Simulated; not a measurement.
Level of theory: DFT PBEsol, scalar-relativistic, plane waves, PAW.

Cutoff 420 eV; k points 12×12×12 on the computed 4-atom cell (Γ-centred); Gaussian smearing, width 0.02 eV; no spin polarisation.

Structure with the computed forces (eV/Å) in the last three columns:

```xyz
4
Lattice="1.6513 1.0587 5.5776 -1.6513 1.0587 5.5776 0.0000 -1.8971 5.5396" Properties=species:S:1:pos:R:3:forces:R:3 pbc="T T T" pressure_GPa=-2.14
Na    0.0000    0.3603    8.0317    0.0000   -1.0810    1.3740
In    0.0000   -0.2118   -0.0076    0.0000    1.2180    0.4390
O     0.0000    0.1691   12.4552    0.0000    0.4390   -1.2670
O     0.0000    0.0128    4.5628    0.0000   -0.5760   -0.5460
```

Stress tensor (GPa, compression positive):

```
-1.11  0.00  0.00
 0.00 -6.51 -4.52
 0.00 -4.52  1.18
```

The PBEsol single point behind this (4 atoms in its input) took 84 s on one thread (processor not recorded). The program was a development build.
